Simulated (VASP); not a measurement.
# PbI2 (P-3m1) in VASP: single point with PBEsol

Aim: the single point of PbI2 with PBEsol.

Program: VASP 6.6.1. These are calculated values, not measurements. Logs are shortened: lines on timing, memory, paths and dates and some standing lists are left out, and cuts for length are marked.

## (1) The cell of the first run

Symmetry: P-3m1, No. 164, trigonal system. The conventional cell has a = 4.555 Å, b = 4.555 Å, c = 6.977 Å, α = 90.00°, β = 90.00°, γ = 120.00°. Within 4.2 Å of Pb (site symmetry -3m) lie 6 I at 3.21 Å. I (site symmetry 3m) has 3 Pb at 3.21 Å within 4.2 Å.

## (2) Single point, PBEsol

INCAR reads:

```
SYSTEM = PbI2
  PREC = Accurate
  ENCUT = 520
  EDIFF = 1E-7
  ISMEAR = 0
  SIGMA = 0.1
  LREAL = .False.
  LASPH = .True.
  NELM = 60
  ALGO = Normal
  ISIF = 2
  LWAVE = .False.
  LCHARG = .True.
  GGA = PS
  LELF = .True.
  LVHAR = .True.
  NBANDS = 21
```

KPOINTS reads:

```
regular mesh
0
Gamma
  6 6 4
  0 0 0
```

POSCAR reads:

```
PbI2
1.0
    4.5550000000      0.0000000000      0.0000000000
   -2.2775000000      3.9447457142      0.0000000000
    0.0000000000      0.0000000000      6.9770000000
Pb I
1 2
Direct
    0.0000000000      0.0000000000      0.0000000000
    0.3333333333      0.6666666667      0.2650000000
    0.6666666667      0.3333333333      0.7350000000
```

Potentials or basis: VASP PAW PBE potentials, release 64 (Pb_d, I).

Run with:

```bash
$ cat potpaw_PBE.64/Pb_d/POTCAR potpaw_PBE.64/I/POTCAR > POTCAR
$ mpirun -np 1 vasp_std > vasp.out
```

OUTCAR:

```text
SYSTEM = PbI2
   PREC = Accurate
   ENCUT = 520
   EDIFF = 1E-7
   ISMEAR = 0
   LREAL = .False.
   LASPH = .True.
   NELM = 60
   ISIF = 2
   GGA = PS

 ion  position               nearest neighbor table
   1  0.000  0.000  0.000-   2 3.21   3 3.21   2 3.21   3 3.21   3 3.21   2 3.21
   2  0.333  0.667  0.265-   1 3.21   1 3.21   1 3.21
   3  0.667  0.333  0.735-   1 3.21   1 3.21   1 3.21

  LATTYP: Found a hexagonal cell.
 ALAT       =     4.5550000000
 C/A-ratio  =     1.5317233809

  Lattice vectors:

 A1 = (   4.5550000000,   0.0000000000,   0.0000000000)
 A2 = (  -2.2775000000,   3.9447457142,   0.0000000000)
 A3 = (   0.0000000000,   0.0000000000,   6.9770000000)

Analysis of symmetry for initial positions (statically):
=====================================================================
 Subroutine PRICEL returns:
 Original cell was already a primitive cell.

 Routine SETGRP: Setting up the symmetry group for a
 hexagonal supercell.

 Subroutine GETGRP returns: Found 12 space group operations
 (whereof 12 operations were pure point group operations)
 out of a pool of 24 trial point group operations.

The static configuration has the point symmetry D_3d.

Analysis of symmetry for dynamics (positions and initial velocities):
=====================================================================
 Subroutine PRICEL returns:
 Original cell was already a primitive cell.

 Routine SETGRP: Setting up the symmetry group for a
 hexagonal supercell.

 Subroutine GETGRP returns: Found 12 space group operations
 (whereof 12 operations were pure point group operations)
 out of a pool of 24 trial point group operations.

The dynamic configuration has the point symmetry D_3d.

 Subroutine INISYM returns: Found 12 space group operations
 (whereof 12 operations are pure point group operations),
 and found     1 'primitive' translations

----------------------------------------------------------------------------------------

                                     Primitive cell

  volume of cell :     125.3649

  direct lattice vectors                    reciprocal lattice vectors
     4.555000000  0.000000000  0.000000000     0.219538968  0.126750882  0.000000000
    -2.277500000  3.944745714  0.000000000     0.000000000  0.253501765  0.000000000
     0.000000000  0.000000000  6.977000000     0.000000000  0.000000000  0.143328078

  length of vectors
     4.555000000  4.555000000  6.977000000     0.253501765  0.253501765  0.143328078

  position of ions in fractional coordinates (direct lattice)
     0.000000000  0.000000000  0.000000000
     0.333333333  0.666666667  0.265000000
     0.666666667  0.333333333  0.735000000

  ion indices of the primitive-cell ions
   primitive index   ion index
                 1           1
                 2           2
                 3           3

----------------------------------------------------------------------------------------

 KPOINTS: regular mesh

Automatic generation of k-mesh.
 Grid dimensions read from file:
 generate k-points for:    6    6    4

 Generating k-lattice:

  Cartesian coordinates                     Fractional coordinates (reciprocal lattice)
     0.036589828  0.021125147  0.000000000     0.166666667  0.000000000  0.000000000
     0.000000000  0.042250294  0.000000000     0.000000000  0.166666667  0.000000000
     0.000000000  0.000000000  0.035832019     0.000000000  0.000000000  0.250000000

  Length of vectors
     0.042250294  0.042250294  0.035832019

  Shift w.r.t. Gamma in fractional coordinates (k-lattice)
     0.000000000  0.000000000  0.000000000

 Subroutine IBZKPT returns following result:
 ===========================================

 Found     24 irreducible k-points:

 Following reciprocal coordinates:
            Coordinates               Weight
  0.000000  0.000000  0.000000      1.000000
  0.166667 -0.000000  0.000000      6.000000
  0.333333 -0.000000  0.000000      6.000000
  0.500000 -0.000000  0.000000      3.000000
  0.166667  0.166667  0.000000      6.000000
  0.333333  0.166667  0.000000     12.000000
[... 16 lines left out ...]
  0.333333  0.166667  0.500000     12.000000
  0.333333  0.333333  0.500000      2.000000
   k-points           NKPTS =     24   k-points in BZ     NKDIM =     24   number of bands    NBANDS=     21
   number of dos      NEDOS =    301   number of ions     NIONS =      3
   total plane-waves  NPLWV =  69984
   dimension x,y,z NGX =    36 NGY =   36 NGZ =   54
   dimension x,y,z NGXF=    72 NGYF=   72 NGZF=  108
   ions per type =               1   2
   NGX,Y,Z   is equivalent  to a cutoff of  13.14, 13.14, 12.87 a.u.
   NGXF,Y,Z  is equivalent  to a cutoff of  26.28, 26.28, 25.73 a.u.
 SYSTEM =  PbI2
   PREC   = accura    normal or accurate (medium, high low for compatibility)
   ISTART =      0    job   : 0-new  1-cont  2-samecut
   ICHARG =      2    charge: 1-file 2-atom 10-const
   ISPIN  =      1    spin polarized calculation?
   LNONCOLLINEAR =      F non collinear calculations
   LSORBIT =      F    spin-orbit coupling
   LASPH  =      T    aspherical Exc in radial PAW
   ENCUT  =  520.0 eV  38.22 Ry    6.18 a.u.   8.47  8.47 12.97*2*pi/ulx,y,z
   NELM   =     60;   NELMIN=  2; NELMDL= -5     # of ELM steps
   EDIFF  = 0.1E-06   stopping-criterion for ELM
   LREAL  =      F    real-space projection
   EDIFFG = 0.1E-05   stopping-criterion for IOM
   NSW    =      0    number of steps for IOM
   IBRION =     -1    ionic relax: 0-MD 1-quasi-New 2-CG
   NFREE  =      0    steps in history (QN), initial steepest desc. (CG)
   ISIF   =      2    stress and relaxation
   ISYM   =      2    0-nonsym 1-usesym 2-fastsym
   POTIM  = 0.5000    time-step for ionic-motion
   TEBEG  =    0.0;   TEEND  =   0.0 temperature during run
   PSTRESS=    0.0 pullay stress
   NELECT =      28.0000    total number of electrons
   NUPDOWN=      -1.0000    fix difference up-down
   EMIN   =  10.00;   EMAX   =-10.00  energy-range for DOS
   EFERMI =   0.00;   METHOD = LEGACY
   ISMEAR =     0;   SIGMA  =   0.10  broadening in eV -4-tet -1-fermi 0-gaus
   EFERMI_NEDOS =   21; number of points for ismear=-14 and -15
   IALGO  =     38    algorithm
   IMIX   =      4    mixing-type and parameters
     AMIX     =   0.40;   BMIX     =  1.00
     AMIX_MAG =   1.60;   BMIX_MAG =  1.00
  volume/ion in A,a.u.               =      41.79       282.00
  Fermi-wavevector in a.u.,A,eV,Ry     =   0.993273  1.877015 13.423400  0.986592
  Thomas-Fermi vector in A             =   2.125144
   LORBIT       =      0    0 simple, 1 ext, 2 COOP (PROOUT), +10 PAW based schemes
   GGA     = PS    functional components
   LHFCALC =     F    Hartree Fock is set to
   AEXX    =    0.0000 exact exchange contribution
   IVDW    =     0    specifies the selected vdW correction
   LEPSILON=     F    determine dielectric tensor
   LRPA    =     F    only Hartree local field effects (RPA)
 non-spin polarized calculation
 Gauss-broadening in eV      SIGMA  =   0.10
  energy-cutoff  :      520.00
  volume of cell :      125.36
 maximum number of plane-waves:      3422
 NGX is ok and might be reduce to    36
   NGX = 17   NGY = 17   NGZ = 25

 number of electron      28.0000001 magnetization

 Free energy of the ion-electron system (eV)
  ---------------------------------------------------
  ext. energy  EPLUGINS =         0.00000000
  ---------------------------------------------------
  free energy    TOTEN  =        -9.33706054 eV

  energy without entropy =       -9.33706054  energy(sigma->0) =       -9.33706054

 E-fermi :   2.9816     XC(G=0):  -8.3149

 val. band max:        2.5541504321   @ k =   0.0000   0.0000   0.5000
 cond. band min:       4.6693209007   @ k =   0.0000   0.0000   0.5000
 fundamental gap:      2.1151704686
 Fermi energy:         2.9816393352

 k-point     1 :       0.0000    0.0000    0.0000
  band No.  band energies     occupation
      1     -13.4785      2.00000
      2     -13.4785      2.00000
      3     -13.4634      2.00000
      4     -13.4543      2.00000
      5     -13.4543      2.00000
      6      -9.6994      2.00000
[... 13 lines left out ...]
     20      10.2916      0.00000
     21      10.3810      0.00000

 k-point     2 :       0.1667   -0.0000    0.0000
  band No.  band energies     occupation
      1     -13.4892      2.00000
      2     -13.4756      2.00000
      3     -13.4607      2.00000
      4     -13.4556      2.00000
      5     -13.4523      2.00000
      6      -9.5740      2.00000
[... 13 lines left out ...]
     20       9.8383      0.00000
     21      10.4695      0.00000

 k-point     3 :       0.3333   -0.0000    0.0000
  band No.  band energies     occupation
      1     -13.5118      2.00000
      2     -13.4727      2.00000
      3     -13.4617      2.00000
      4     -13.4505      2.00000
      5     -13.4454      2.00000
      6      -9.2653      2.00000
[... 13 lines left out ...]
     20      10.7126      0.00000
     21      11.2558      0.00000

 k-point     4 :       0.5000   -0.0000    0.0000
  band No.  band energies     occupation
      1     -13.5231      2.00000
      2     -13.4724      2.00000
      3     -13.4633      2.00000
      4     -13.4467      2.00000
      5     -13.4408      2.00000
      6      -9.0377      2.00000
[... 13 lines left out ...]
     20      11.4375      0.00000
     21      12.2903      0.00000

 k-point     5 :       0.1667    0.1667    0.0000
  band No.  band energies     occupation
      1     -13.5023      2.00000
      2     -13.4769      2.00000
      3     -13.4570      2.00000
      4     -13.4569      2.00000
      5     -13.4469      2.00000
      6      -9.3543      2.00000
[... 13 lines left out ...]
     20      10.4558      0.00000
     21      11.1279      0.00000

 k-point     6 :       0.3333    0.1667    0.0000
  band No.  band energies     occupation
      1     -13.5139      2.00000
      2     -13.4806      2.00000
      3     -13.4589      2.00000
      4     -13.4496      2.00000
      5     -13.4435      2.00000
      6      -9.0545      2.00000
[... 13 lines left out ...]
     20      10.7195      0.00000
     21      11.9429      0.00000

 k-point     7 :       0.3333    0.3333    0.0000
  band No.  band energies     occupation
      1     -13.4995      2.00000
      2     -13.4995      2.00000
      3     -13.4503      2.00000
      4     -13.4503      2.00000
      5     -13.4495      2.00000
      6      -8.8658      2.00000
[... 13 lines left out ...]
     20       9.6059      0.00000
     21      11.5983      0.00000
[... 291 lines left out ...]
      1     -13.5121      2.00000
      2     -13.4727      2.00000
      3     -13.4617      2.00000
      4     -13.4504      2.00000
      5     -13.4454      2.00000
      6      -9.1453      2.00000
[... 13 lines left out ...]
     20      10.2930      0.00000
     21      10.5307      0.00000

 k-point    21 :       0.5000   -0.0000    0.5000
  band No.  band energies     occupation
      1     -13.5235      2.00000
      2     -13.4724      2.00000
      3     -13.4633      2.00000
      4     -13.4467      2.00000
      5     -13.4408      2.00000
      6      -8.9648      2.00000
[... 13 lines left out ...]
     20      10.6435      0.00000
     21      11.3099      0.00000

 k-point    22 :       0.1667    0.1667    0.5000
  band No.  band energies     occupation
      1     -13.5026      2.00000
      2     -13.4769      2.00000
      3     -13.4571      2.00000
      4     -13.4568      2.00000
      5     -13.4469      2.00000
      6      -9.2208      2.00000
[... 13 lines left out ...]
     20      10.0998      0.00000
     21      10.3293      0.00000

 k-point    23 :       0.3333    0.1667    0.5000
  band No.  band energies     occupation
      1     -13.5143      2.00000
      2     -13.4807      2.00000
      3     -13.4590      2.00000
      4     -13.4496      2.00000
      5     -13.4435      2.00000
      6      -8.9783      2.00000
[... 13 lines left out ...]
     20      10.5663      0.00000
     21      10.7006      0.00000

 k-point    24 :       0.3333    0.3333    0.5000
  band No.  band energies     occupation
      1     -13.4997      2.00000
      2     -13.4997      2.00000
      3     -13.4503      2.00000
      4     -13.4503      2.00000
      5     -13.4494      2.00000
      6      -8.8620      2.00000
[... 13 lines left out ...]
     20      10.1478      0.00000
     21      10.5888      0.00000

------------------------ aborting loop because EDIFF is reached ----------------------------------------

  FORCE on cell =-STRESS in cart. coord.  units (eV):
  Direction    XX          YY          ZZ          XY          YZ          ZX
  --------------------------------------------------------------------------------------
  -------------------------------------------------------------------------------------
  Total        0.0006421      0.0006421      0.1118703     -0.0000000     -0.0000000      0.0000000
  in kB        0.0082057      0.0082057      1.4297138     -0.0000000     -0.0000000      0.0000000
  external PRESSURE =       0.4820417 kB  Pullay stress =       0.0000000 kB

 VOLUME and BASIS-vectors are now :
 -----------------------------------------------------------------------------
  energy-cutoff  :      520.00
  volume of cell :      125.36
      direct lattice vectors                 reciprocal lattice vectors
     4.555000000  0.000000000  0.000000000     0.219538968  0.126750882  0.000000000
    -2.277500000  3.944745714  0.000000000     0.000000000  0.253501765  0.000000000
     0.000000000  0.000000000  6.977000000     0.000000000  0.000000000  0.143328078

 POSITION                                       TOTAL-FORCE (eV/Angst)
 -----------------------------------------------------------------------------------
      0.00000      0.00000      0.00000        -0.000000      0.000000      0.000000
     -0.00000      2.62983      1.84891         0.000000     -0.000000      0.011444
      2.27750      1.31492      5.12809        -0.000000      0.000000     -0.011444
 -----------------------------------------------------------------------------------
    total drift:                               -0.000000     -0.000000      0.000000

  FREE ENERGIE OF THE ION-ELECTRON SYSTEM (eV)
  ---------------------------------------------------
  free  energy   TOTEN  =        -9.3370605426 eV

  energy  without entropy=       -9.3370605426  energy(sigma->0) =       -9.33706054
```

Run time: 66 s. Hardware: 1 thread of Intel Xeon 6975P-C (Granite Rapids), shared host; peak memory 0.27 GiB.

Results:

| Item | Value |
| --- | --- |
| Free energy | -9.3371 eV |
| Pressure | 0.0 GPa |
| Largest force | 0.011 eV/Å |
| Band gap on the k mesh | 2.12 eV, direct |

Forces in eV/Å, atoms in the order of the input:
```
Pb   0.000  0.000  0.000
I    0.000  0.000  0.011
I    0.000  0.000 -0.011
```

Caveat: the PAW data sets were made with another functional, which shifts forces and pressure a little; spin-orbit coupling is left out, which moves the levels of the heavy elements; this functional lacks dispersion, which binds the layers, so the pressure and a relaxed spacing across them are unreliable.
